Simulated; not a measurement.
This log comes from an electronic-structure code, run on SnS (started from an entry of an open crystallographic database). The starting cell comes from a relaxation with PBE-D3(BJ).

Structure:
```
Sn S
1.0
     0.00000    2.88413    2.88413
     2.88413    0.00000    2.88413
     2.88413    2.88413    0.00000
Sn S
1 1
Cartesian
  2.8841 2.8841 2.8841
  0.0000 0.0000 0.0000
```

Main lines of the log:
```
Functional definition: r2SCAN+rVV10
Crystal: 2 atoms, lattice volume = 47.982 Å³
Basis set: ecut = 500 eV, 1243 PW (Γ)
Bands: 14, of which v1, the nominal top of the filled ones, is band 10 counted from 1 (9 counted from 0)
Symmetry: 48 space group operations
Space group: Fm-3m (ITA 225)
k-points: 29 of 512
rVV10 density: all electrons in the spheres
preconditioner: auto → none  [insulator: Δε(μ)=0.664 eV  σ=0.020 eV  ℏωp=24.0 eV]
relax step 1: F+E_penalty+E_count = -6942.78685135 eV  P = +0.275 GPa  Ω = 47.982 Å³
relax step 2: F+E_penalty+E_count = -6942.78692554 eV  P = -0.176 GPa  Ω = 48.335 Å³
relax step 3: F+E_penalty+E_count = -6942.78701450 eV  P = -0.002 GPa  Ω = 48.196 Å³
relax step 4: F+E_penalty+E_count = -6942.78703571 eV  P = -0.002 GPa  Ω = 48.196 Å³  (SCF on a basis re-selected at this cell)
Free energy (F): -6942.787036 eV
Fermi energy:    9.245014 eV
--- Per-component energies (eV) ---
  E_band       = -109.886776
  E_kinetic    = 290.758871
  E_local      = -1046.547959
  E_nonlocal   = -5.135244
  E_hartree    = 600.487195
  E_xc         = -465.119012
  E_vxc        = -199.600845
  E_paw        = -4763.988306
  E_vpaw       = -361.323075
  E_vtau       = 10.986982
  E_ewald      = -1553.868135
  E_core_change = 0.625553
--- Stress (GPa, compression-positive) ---
       -0.001519       0.000000       0.000000
        0.000000      -0.001519       0.000000
        0.000000       0.000000      -0.001519
  P = ⅓ Tr σ = -0.0015 GPa (-0.015 kbar)
--- Relaxed structure (3 steps of the walk, 3 accepted, 1 SCFs on fresh bases) ---
  F+E_penalty+E_count = -6942.78703571 eV
  cell:  # Å, volume = 48.1964 Å³
    - [0.000000, 2.888428, 2.888428]
    - [2.888428, 0.000000, 2.888428]
    - [2.888428, 2.888428, 0.000000]
  atoms:
    - { symbol: Sn, position: [0.500000, 0.500000, 0.500000] }
    - { symbol: S, position: [0.000000, 0.000000, 0.000000] }
```

Q: Which of these blocks stood in the input: relax, gw, phonons, dielectric, magnetization (spin_orbit)?

A: relax. The relax steps with a changing cell volume need the relax block with cell.

Q: Which k mesh was typed?

A: 8×8×8, Γ-centred.

Q: How were the bands filled?

A: With smearing of width σ = 0.02 eV (Fermi-Dirac in this run).

Command: `dft run input.yaml --threads 2 --pin off --max-ram 2211MiB --backend cpu --events-out ev --progress --plain --runs-dir out`.

The values are computed, spin-unpolarised, and not measurements.

Wall time of the runs with 2 atoms in the input: PBE band structure, 1.1 s; PBE-D3(BJ) relaxation, 2.3 s; r2SCAN+rVV10 relaxation, 9.5 s. They ran on 2 threads (processor not recorded). The times give a sense of scale, and aren't a controlled comparison. The program was a development build.
